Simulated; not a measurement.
# Ta2O5 (C2): band structure with BLYP

Aim: the band structure of Ta2O5 with BLYP.

All numbers are computed with an electronic-structure code; they aren't measurements. Logs are shortened: lines on timing, memory, paths and dates and some standing lists are left out, and cuts for length are marked.

**1. The crystal as given**

It takes space group C2 (No. 5, monoclinic). The conventional cell has a = 8.837 Å, b = 6.654 Å, c = 6.110 Å, α = 90.00°, β = 133.12°, γ = 90.00°. Around Ta (site symmetry 1) lie 5 O at 1.87 to 2.08 Å. O (site symmetry 1) has 2 Ta at 1.90 to 1.94 Å as nearest neighbours. O (site symmetry 1) has 2 Ta at 1.87 to 2.08 Å as nearest neighbours. O (site symmetry 2) has 2 Ta at 1.93 Å as nearest neighbours.

The cell comes from a database or a generator and needn't be the stable form of this composition.

**2. Band structure, BLYP**

Contents of input.yaml:

```yaml
crystal:
  lattice:
    - [4.418622, -3.326762, 0.0]
    - [4.418622, 3.326762, 0.0]
    - [-4.175894, 0.0, 4.459733]
  atoms:
    - { symbol: Ta, position: [0.794734, 0.768067, 0.880912] }
    - { symbol: Ta, position: [0.231933, 0.205266, 0.119088] }
    - { symbol: O, position: [0.016837, 0.502783, 0.031111] }
    - { symbol: O, position: [0.107214, 0.082077, 0.273689] }
    - { symbol: O, position: [0.917923, 0.892786, 0.726311] }
    - { symbol: O, position: [0.497217, 0.983163, 0.968889] }
    - { symbol: O, position: [0.54314, 0.45686, 0.5] }
hamiltonian:
  xc: blyp
  pseudopotentials: { kind: paw }
kpoints:
  mp_grid: { grid: [6, 6, 6] }
  band_path:
    path:
      - [[0.0, -0.5, 0.5], [0.0, 0.0, 0.0], [-0.5, 0.0, 0.0]]
      - [[-0.5, -0.5, 0.5], [0.0, 0.0, 0.0], [0.5, 0.0, -0.5]]
      - [[0.5, -0.5, 0.0], [0.0, 0.0, 0.0], [0.0, 0.0, -0.5]]
      - [[0.0, -0.5, 0.0], [0.0, 0.0, 0.0]]
    npoints: 10
scf:
  occupations: { method: fermi_dirac, width: 0.05 }
  n_extra_bands: 17
output:
  forces: true
  stress: true
  eigenvalues: true
  fatbands: false
```

Potentials or basis: built-in PAW.

Launch:

```
$ dft run input.yaml --threads 4 --pin off --max-ram 11264MiB --backend cpu --events-out ev --progress --plain --runs-dir out
```

What it wrote:

```text
Warning: RAYON_NUM_THREADS=4 ignored (pool sized by the plan → 4); use --threads N
scf.n_extra_bands = 17 over 28 filled bands (N_el = 56.0): the run solves 45 bands
Engine: dft, aarch64-unknown-linux-gnu
Pseudopotentials: kind: paw
Pseudopotential: Ta, paw, valence charge 13, recommended cutoff 420 eV (normal), Ta.paw
Pseudopotential: O, paw, valence charge 6, recommended cutoff 420 eV (normal), O.paw
Functional definition: BLYP
  parameter beta = 0.0042
  parameter a = 0.04918
  parameter b = 0.132
  parameter c = 0.2533
  parameter d = 0.349
  exchange = b88_x(beta = beta)
  correlation = lyp_c(a = a, b = b, c = c, d = d)
Crystal: 7 atoms, lattice volume = 131.114 Å³
Basis set: ecut = 420 eV, 2573 PW (Γ), exchange–correlation on 80×80×90 points (8 copies of the dense FFT grid, shifted against one another)
Bands: 45, of which v1, the nominal top of the filled ones, is band 28 counted from 1 (27 counted from 0)
Symmetry: 2 space group operations
Space group: C2 (ITA 5), of the structure as read, at distance tolerance 5.1e-5 Å
k-points: 68 of 216 (time reversal used)
Non-local potential: Ta, projectors of the file, l = 0: 3, l = 1: 2, l = 2: 2, l = 3: 1
Non-local potential: O, projectors of the file, l = 0: 2, l = 1: 2, l = 2: 1
PAW form: soft (Blöchl's): semilocal exchange-correlation on the pseudo side does not see the compensation charge
PAW frozen core: Ta, regenerated for the run's functional, and the local potential with it (the file was generated under x = pbe(κ = 0.804, μ = 0.2195149727645171), c = pbe(β = 0.06672455060314922))
PAW frozen core: O, regenerated for the run's functional, and the local potential with it (the file was generated under x = pbe(κ = 0.804, μ = 0.2195149727645171), c = pbe(β = 0.06672455060314922))
PAW one-centre angular grid: Ta, 590 points (default); XC on 64 Gauss nodes
PAW one-centre angular grid: O, 110 points (default); XC on 64 Gauss nodes
Initial density: superposition of atomic densities (neutral atoms: chi_scale 0, normalization atom), corrected by the library's trained network
Initial wavefunctions: pseudopotential atomic-orbital guess
Functional: x = b88, c = lyp
SCF iter   1: F=—  HF=-22767.369458 eV  |F-HF|=—  |Δ(HF+E_count)|=         —  Δρ=1.56e-2  dr2=2.28e-1  ethr=1.77e-3  ⟨swp⟩=6.0  Hψ=12796  notcnv=0  defer=238
preconditioner: auto → Resta (q_TF=auto, 2.368 Å⁻¹)  ε∞=3.1  [insulator: Δε(μ)=3.538 eV  Ē_g=14.239 eV  σ=0.050 eV  W_gap=1.00  n_scr=26 (ndim 8)  ℏωp=20.5 eV  f_vac=0.297  D(μ)=0.00/eV (n_scr^D=0)  ε∞_Penn≈3.1]
SCF iter   2: F=—  HF=-22767.326559 eV  |F-HF|=—  |Δ(HF+E_count)|=   4.29e-2  Δρ=6.34e-3  dr2=5.07e-2  ethr=4.07e-4  ⟨swp⟩=2.0  Hψ=5244  notcnv=0  defer=661
SCF iter   3: F=—  HF=-22767.316386 eV  |F-HF|=—  |Δ(HF+E_count)|=   1.02e-2  Δρ=1.85e-3  dr2=2.35e-3  ethr=9.06e-5  ⟨swp⟩=2.0  Hψ=4026  notcnv=0  defer=661
SCF iter   4: F=—  HF=-22767.316744 eV  |F-HF|=—  |Δ(HF+E_count)|=   3.58e-4  Δρ=7.93e-4  dr2=6.97e-4  ethr=4.20e-6  ⟨swp⟩=2.5  Hψ=4039  notcnv=0  defer=661
SCF iter   5: F=—  HF=-22767.316647 eV  |F-HF|=—  |Δ(HF+E_count)|=   9.67e-5  Δρ=1.47e-4  dr2=4.38e-5  ethr=1.24e-6  ⟨swp⟩=2.0  Hψ=3425  notcnv=0  defer=661
SCF iter   6: F=—  HF=-22767.316765 eV  |F-HF|=—  |Δ(HF+E_count)|=   1.17e-4  Δρ=4.71e-5  dr2=3.27e-6  ethr=7.81e-8  ⟨swp⟩=2.0  Hψ=3250  notcnv=0  defer=661
SCF iter   7: F=—  HF=-22767.316768 eV  |F-HF|=—  |Δ(HF+E_count)|=   2.67e-6  Δρ=4.36e-5  dr2=2.30e-6  ethr=5.83e-9  ⟨swp⟩=2.0  Hψ=3661  notcnv=0  defer=661
SCF iter   8: F=—  HF=-22767.316767 eV  |F-HF|=—  |Δ(HF+E_count)|=   1.47e-7  Δρ=1.30e-5  dr2=2.41e-7  ethr=4.12e-9  ⟨swp⟩=2.0  Hψ=3663  notcnv=0  defer=661
SCF iter   9: F=-22767.316767 eV  HF=-22767.316767 eV  |F-HF|=5.18e-9  |Δ(HF+E_count)|=   5.55e-8  Δρ=2.90e-6  dr2=1.62e-8  ethr=1.79e-10  ⟨swp⟩=10.5  Hψ=13704  notcnv=0
SCF 1 converged in 9 iterations: F = -22767.316767 eV  dr2 = 1.62e-8
NSCF: frozen V_eff on 74 k-points
SCF converged after 9 iterations
Free energy (F): -22767.316767 eV
Harris-Foulkes:  -22767.316767 eV  (|F-HF|=5.18e-9)
Internal energy: -22767.316767 eV  (E = F + TS)
E sigma→0 (E₀):  -22767.316767 eV
Fermi energy:    4.916934 eV
--- Per-component energies (eV) ---
  E_band       = -724.831450
  E_kinetic    = 1595.935058
  E_local      = -5519.420852  (includes V_loc(G=0)·N_el)
  E_nonlocal   = 272.943080
  E_hartree    = 2095.928440
  E_xc         = -791.382628
  E_vxc        = -858.652842  (∫ρ·V_xc dr)
  E_paw        = -17653.547551  (= ΣΔE_a)
  E_vpaw       = -407.503257  (= ΣTr[D̂ρ^β])
  E_aug_tail   = 0.012801  (compensation charges beyond the density's cutoff)
  E_ewald      = -2768.268272
  E_core_change = 0.483155  (= ΣΔE_core)
  E_smearing   = -0.000000  (= −TS)
  E_closure    = 0.000000  (closes the sum)
  Σ components = -22767.316767   (vs F -22767.316767, Δ=0.00e0)
--- Forces (eV/Å), atoms counted from 1 ---
  atom   1  Ta    -0.09962612    -0.01459902    -0.10496622
  atom   2  Ta     0.09962612    -0.01459902     0.10496622
  atom   3  O      0.01402320    -0.02167844    -0.05059024
  atom   4  O     -0.03620333    -0.00691108     0.12823553
  atom   5  O      0.03620333    -0.00691108    -0.12823553
  atom   6  O     -0.01402320    -0.02167844     0.05059024
  atom   7  O      0.00000000     0.08637948    -0.00000000
  max |Σ_I F_I| component: 2.39e-6 eV/Å
--- Stress (GPa, compression-positive) ---
        2.058560       0.000000       0.508911
        0.000000       2.032718      -0.000000
        0.508911      -0.000000       1.772459
  P = ⅓ Tr σ = 1.9546 GPa (19.546 kbar)
--- Band table (eV; the first three rows and the last of 68) ---
  k-point 0: bands = ["-63.9629", "-63.9491", "-30.7405", "-30.6410", "-30.5538", "-30.5452", "-30.4972", "-30.3480", "-13.8829", "-13.0216", "-12.9597", "-12.5700", "-12.2910", "-1.5319", "-0.9995", "-0.9574", "-0.4125", "0.1431", "0.1472", "0.4589", "0.5502", "1.4272", "1.8777", "2.3846", "2.4126", "2.5500", "3.1270", "3.1673", "6.8521", "6.8530", "8.1849", "8.3308", "8.6010", "9.5029", "9.5141", "10.9235", "11.3913", "11.7984", "13.7233", "14.1993", "14.9245", "15.7248", "16.1703", "16.2461", "16.2981"]
  k-point 1: bands = ["-63.9628", "-63.9492", "-30.7364", "-30.6417", "-30.5535", "-30.5485", "-30.4889", "-30.3574", "-13.8487", "-13.0199", "-12.9608", "-12.5908", "-12.3073", "-1.5342", "-1.0221", "-0.9946", "-0.3152", "-0.2222", "0.3153", "0.5605", "0.8815", "1.4078", "1.8892", "2.3279", "2.4082", "2.4850", "2.8864", "3.0420", "6.9557", "7.0969", "8.1823", "8.5198", "8.5996", "9.3974", "9.4634", "10.9186", "11.3613", "11.9632", "13.0431", "14.1219", "14.8793", "15.3287", "16.0456", "16.3134", "16.6329"]
  k-point 2: bands = ["-63.9626", "-63.9494", "-30.7280", "-30.6431", "-30.5566", "-30.5508", "-30.4687", "-30.3807", "-13.7775", "-13.0148", "-12.9628", "-12.6253", "-12.3518", "-1.5393", "-1.1832", "-0.9928", "-0.2791", "-0.0512", "0.1973", "0.8115", "1.2506", "1.3718", "1.8005", "2.2190", "2.3259", "2.3912", "2.6598", "2.7808", "7.1636", "7.5745", "8.1192", "8.4526", "9.0198", "9.1805", "9.3904", "10.9484", "11.3672", "11.8178", "12.4549", "14.0751", "14.7926", "15.0013", "15.4934", "15.9646", "16.6869"]
  k-point 67: bands = ["-63.9618", "-63.9502", "-30.7102", "-30.6589", "-30.5850", "-30.5314", "-30.4445", "-30.3987", "-13.6001", "-13.0348", "-12.9711", "-12.8519", "-12.2816", "-1.6434", "-1.1713", "-0.9890", "-0.4515", "-0.2138", "0.6920", "0.7025", "1.0379", "1.4069", "1.8065", "1.8078", "2.2932", "2.7825", "2.9793", "3.0317", "6.5250", "7.2518", "8.3825", "8.4494", "9.0296", "9.7775", "10.6396", "10.8790", "11.2790", "11.6011", "12.0830", "13.8440", "14.3770", "14.4747", "14.9692", "15.3064", "16.4167"]
```

It took 15 s on 4 threads of Arm Neoverse V1, shared host; peak memory 0.62 GiB.

What came out:

```yaml
Free_energy: -22767.3168 eV
Pressure: 2.0 GPa
Largest_force: 0.145 eV/Å
Band_gap_on_the_k_mesh: 3.36 eV, indirect (least direct gap 3.49 eV)
Band_gap_along_the_path: 3.36 eV, indirect (least direct gap 3.49 eV)
```

Forces on the atoms (eV/Å):
```
Ta  -0.100 -0.015 -0.105
Ta   0.100 -0.015  0.105
O    0.014 -0.022 -0.051
O   -0.036 -0.007  0.128
O    0.036 -0.007 -0.128
O   -0.014 -0.022  0.051
O    0.000  0.086  0.000
```

Stress tensor (GPa, compression positive):
```
2.06 0.00 0.51
0.00 2.03 0.00
0.51 0.00 1.77
```

Levels at the corners of the path, in eV from the valence-band top:
| point | band 25 | band 26 | band 27 | band 28 | band 29 | band 30 | band 31 | band 32 |
| --- | --- | --- | --- | --- | --- | --- | --- | --- |
| X | -0.90 | -0.50 | -0.28 | -0.05 | 4.00 | 5.05 | 5.26 | 6.10 |
| Γ | -0.75 | -0.62 | -0.04 | 0.00 | 3.68 | 3.69 | 5.02 | 5.16 |
| Y | -0.97 | -0.58 | -0.50 | -0.22 | 3.85 | 4.91 | 5.15 | 5.62 |
| L | -0.87 | -0.38 | -0.19 | -0.14 | 3.36 | 4.08 | 5.22 | 5.28 |
| Γ | -0.75 | -0.62 | -0.04 | 0.00 | 3.68 | 3.69 | 5.02 | 5.16 |
| Z | -0.90 | -0.50 | -0.28 | -0.05 | 4.00 | 5.05 | 5.26 | 6.10 |
| N | -1.29 | -1.06 | -0.16 | -0.04 | 4.65 | 4.93 | 5.26 | 5.45 |
| Γ | -0.75 | -0.62 | -0.04 | 0.00 | 3.68 | 3.69 | 5.02 | 5.16 |
| M | -0.84 | -0.78 | -0.57 | -0.44 | 4.10 | 4.66 | 4.90 | 5.29 |
| R | -0.97 | -0.58 | -0.50 | -0.22 | 3.85 | 4.91 | 5.15 | 5.62 |
| Γ | -0.75 | -0.62 | -0.04 | 0.00 | 3.68 | 3.69 | 5.02 | 5.16 |

Caveat: the pressure holds a Pulay correction of +0.6 GPa for the finite cutoff; spin-orbit coupling is left out, which moves the levels of the heavy elements; the PAW data sets come from PBE, with cores solved anew for the run's functional, which leaves a small shift of forces and pressure.
